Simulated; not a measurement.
Could CaH₂Pd exist in this structure?

Plane-wave DFT with scalar-relativistic PAW potentials. The crystal relaxes under LDA to P4/mmm with a = 3.655 Å, c = 3.380 Å, 11.29 Å³/atom. No spin polarisation. Whether it is the stable form of this composition wasn't checked.

```
Ca H Pd
1.0
     3.65505    0.00000    0.00000
     0.00000    3.65505    0.00000
     0.00000    0.00000    3.37985
Ca H Pd
1 2 1
Direct
  0.50000 0.50000 0.50000
  0.50000 0.00000 0.00000
  0.00000 0.50000 0.00000
  0.00000 0.00000 0.00000
```

Problem. Test it against the elements, against displacements at the zone centre and against strain.

Solution.
- Energy over the elements: -0.725 eV/atom (LDA, standard states in the same functional, gases uncorrected)
- Optical modes at Γ: all 9 real, 161 to 1246 cm⁻¹ (LDA, no gap at this level, so no LO-TO term)
- Least eigenvalue of the elastic tensor: 39 GPa (LDA, smearing 0.15 eV on a cell relaxed with it; where the run has no gap this value hangs on mesh and smearing)

It passes all three tests. So it is a local minimum against everything tried and bound against the elements. Modes at other wave vectors, other structures and decomposition into other compounds weren't tested here.

Cost: 3 runs of about 7.1 core-minutes in all, on Arm Neoverse V1 (shared hosts).